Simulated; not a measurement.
Varying the input for CdS

The reference input for the program (plane-wave DFT with PAW):

```yaml
crystal:
  lattice:
    - [0.0, 2.753244, 2.753244]
    - [2.753244, 0.0, 2.753244]
    - [2.753244, 2.753244, 0.0]
  atoms:
    - { symbol: Cd, position: [0.0, 0.0, 0.0] }
    - { symbol: S, position: [0.5, 0.5, 0.5] }
basis:
  ecutwfc: 420
kpoints:
  mp_grid: { grid: [4, 4, 4] }
hamiltonian:
  xc: pbe
scf:
  occupations: { method: gaussian, width: 0.1 }
output:
  forces: true
  stress: true
  eigenvalues: true
```

Command:

```bash
dft run input.yaml --threads 1 --pin off --max-ram 1331MiB --backend cpu --events-out ev --progress --plain --runs-dir out
```

The run converges in 6 SCF iterations on 8 irreducible k-points: pressure -0.09 GPa.

The inputs are trials, many of them unsound on purpose. Their numbers show the effect of the settings and aren't properties of the material. Each trial's input is given as a difference from the reference's; energies are extrapolated to zero smearing where there is one, and pressure is positive in compression.

Trial 1 (origin moved):

```diff
 crystal:
   atoms:
-    - { symbol: Cd, position: [0.0, 0.0, 0.0] }
-    - { symbol: S, position: [0.5, 0.5, 0.5] }
+    - { symbol: Cd, position: [0.552, 0.214, 0.229] }
+    - { symbol: S, position: [1.052, 0.714, 0.729] }
 basis:
-  ecutwfc: 420
+  ecutwfc: 160
 scf:
-  occupations: { method: gaussian, width: 0.1 }
+  occupations: { method: fixed }
+  mixing: { beta: 0.52 }
+  initial_density: { chi_scale: 0, normalization: atom }
+  max_iter: 62
 output:
-  forces: true
-  stress: true
+  forces: false
+  stress: false
+  dos: { projected: true }
```

The run converges in 8 SCF iterations on 8 irreducible k-points: energy 27.94 eV per atom above the reference, no gap. It warns that bands overlap at the filling; that the cutoff lies under the recommended one, 420 eV for these potentials; that the bands looked metallic on the way.

Trial 2:

```diff
 crystal:
   atoms:
-    - { symbol: Cd, position: [0.0, 0.0, 0.0] }
+    - { symbol: Cd, position: [0.0, 0.0, 0.0], spin: 0.1 }
 basis:
-  ecutwfc: 420
+  ecutwfc: 510
 kpoints:
-  mp_grid: { grid: [4, 4, 4] }
+  mp_grid: { kspacing: 1.3 }
 scf:
-  occupations: { method: gaussian, width: 0.1 }
+  occupations: { method: fermi_dirac, width: "1000 K" }
+  lower_state_search: "off"
+  max_iter: 100
 output:
+  populations: true
+  optics: { e_range: [0, 10], sigma: 0.2 }
+magnetization:
+  spin_polarized: true
+accuracy: medium
```

The run converges in 29 SCF iterations on 3 irreducible k-points: energy 808 meV per atom above the reference, pressure 6.32 GPa, no gap, cell moment 0.55 μB. It warns that optics were asked on partly filled bands.

Trial 3:

```diff
 basis:
-  ecutwfc: 420
+  ecutwfc: "24 Ha"
```

The run converges in 6 SCF iterations on 8 irreducible k-points: energy 1.47 meV per atom below the reference, pressure -0.10 GPa.

Trial 4:

```diff
 basis:
+  xc_grid: 1
 hamiltonian:
-  xc: pbe
+  xc: pbesol
```

The run converges in 6 SCF iterations on 8 irreducible k-points: pressure -4.02 GPa.

Wall times with 2 atoms in the input: PBEsol single point, 1.8 s; PBE single point (4 runs), 1.7 to 25 s each. They ran on one thread (processor not recorded). The times give a sense of scale, and aren't a controlled comparison. The program was a development build.
